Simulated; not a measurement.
Crystal: TiSi.

```xyz
2
Lattice="3.7989 0.0000 0.0000 0.0000 1.8067 2.1395 0.0000 -1.8067 2.1395" Properties=species:S:1:pos:R:3 pbc="T T T"
Ti    0.0000    0.0000    0.1919
Si    1.8995    0.0000    2.3819
```

The cell comes from a database or a generator and needn't be the stable form of this composition.

Base run:

```yaml
Program: an electronic-structure code
Functional: PBEsol
Potentials_or_basis: built-in PAW
Cutoff: 420 eV
Density_cutoff: 1680 eV
k_mesh: 7 × 10 × 10
Occupations: fermi-dirac, width 0.05 eV
Spin: no spin polarisation
Hubbard_terms: Ti d U = 5 eV
```

Its results: band gap on the k mesh none (metal or under the smearing width); pressure 4.9 GPa; largest force 0.075 eV/Å.

Problem. After a change of settings the same cell gave: band gap on the k mesh none (metal or under the smearing width); pressure 2.3 GPa; largest force 0.063 eV/Å. Which change was it?
A. functional from PBEsol to BLYP; hubbard terms from Ti d U = 5 eV to none; hubbard projectors from ortho-atomic (the default) to none
B. hubbard terms from Ti d U = 5 eV to Ti d U = 4 eV
C. functional from PBEsol to LDA; hubbard terms from Ti d U = 5 eV to none; hubbard projectors from ortho-atomic (the default) to none
D. hubbard terms from Ti d U = 5 eV to Ti d U = 6 eV

Solution. B.

Caveats: U without spin polarisation on a metal has little footing; the PAW data sets come from PBE, with cores solved anew for the run's functional, which leaves a small shift of forces and pressure; the U is typed as a test and isn't derived for this compound.

Not every run made on this cell is shown here.

Wall-clock times with 2 atoms in the input: PBEsol+U single point (4 runs), 5.1 to 6.6 s each; BLYP band structure, 5.4 s; PBEsol+U band structure, 5.9 s; LDA band structure, 6.7 s. They ran on 2 threads of Arm Neoverse V1 or Arm Neoverse V2. The times give a sense of scale, and aren't a controlled comparison. The hosts were shared with other jobs. The program was a development build.
